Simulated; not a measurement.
## AlGaN2: opening a crack plane

AlGaN2, P3m1, a = 3.143 Å, c = 5.093 Å. The structure is a Materials Project entry; whether it is the stable form wasn't checked. The program: r2SCAN, PAW, 500 eV, Γ-centred 4×7×3 mesh on 16 atoms, Gaussian smearing 0.05 eV; no spin polarisation. One cut on (101) per cell of 16 atoms is opened rigidly by x, between planes of Al and Ga that stand 0.40 Å apart; y is the energy per area (18.153 Å², 1 eV/Å² = 16.02 J/m²).

```tsv
x (Å)	y (J/m²)
0.00	0.000
0.25	0.524
0.50	1.624
1.00	?
1.50	5.801
2.00	6.814
3.00	7.447
6.00	7.622
```

**Question.** Fit the universal binding curve y = W[1 − (1 + x/l) e^(−x/l)] to the other rows, give the peak stress, and predict the missing value.

**Answer.** Least squares gives W = 7.69 J/m² and l = 0.556 Å. The stress dy/dx peaks at x = l with W/(e l) = 50.9 GPa, for rigid faces. At x = 1.00: x/l = 1.799, y = 4.127 J/m². The run gave 4.023 J/m², so the fit is 0.104 J/m² too high, within twice the rms miss on the fitted rows (0.073 J/m²).

Cost: 9 runs of about 18 core-minutes in all, on AMD EPYC 7R43 (Zen 3) (shared hosts).